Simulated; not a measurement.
Set up this calculation, as the native input.

```yaml
Task: relaxation of cell and atoms
Functional: PBEsol
Potentials_or_basis: all-electron LAPW, scalar-relativistic
Basis_error_allowed: 0.001 eV/atom
k_mesh: 9 × 9 × 9
Occupations: fermi-dirac, width 0.05 eV
Spin: no spin polarisation
Target_pressure: 5 GPa
```

The system is CuPd (Skaergaardite).

```
Pd Cu
1.0
     2.98800    0.00000    0.00000
     0.00000    2.98800    0.00000
     0.00000    0.00000    2.98800
Pd Cu
1 1
Direct
  0.50000 0.50000 0.50000
  0.00000 0.00000 0.00000
```

These files were run (other wordings do the same):

input.yaml

```yaml
crystal:
  lattice:
    - [2.988, 0.0, 0.0]
    - [0.0, 2.988, 0.0]
    - [0.0, 0.0, 2.988]
  atoms:
    - { symbol: Pd, position: [0.5, 0.5, 0.5] }
    - { symbol: Cu, position: [0.0, 0.0, 0.0] }
kpoints:
  mp_grid: { grid: [9, 9, 9] }
scf:
  occupations: { method: fermi_dirac, width: 0.05 }
hamiltonian:
  xc: pbesol
  pseudopotentials: { kind: all_electron, lapw: { basis_error: 0.001 } }
output:
  forces: true
  stress: true
relax:
  f_tol: 0.02
  max_steps: 60
  cell: { p_target: 5 }
```

Potentials or basis: all-electron LAPW, scalar-relativistic.

The run is started by

```bash
$ dft run input.yaml --threads 1 --pin off --max-ram 3072MiB --backend cpu --events-out ev --progress --plain --runs-dir out
```

It gave:

The relaxed volume is 12.67 Å³/atom and the relaxed cell is a = 2.937 Å, b = 2.937 Å, c = 2.937 Å, α = 90.00°, β = 90.00°, γ = 90.00°. The space group after relaxing (to 0.05 Å) is Pm-3m (No. 221). The energy change on relaxing (the enthalpy is what falls) is -0.2 meV/atom and the ionic steps are 5. The pressure after relaxing is 5.0 GPa.

Wall time 31 s on 1 thread of Arm Neoverse V2 (shared host), peak memory 0.34 GiB.
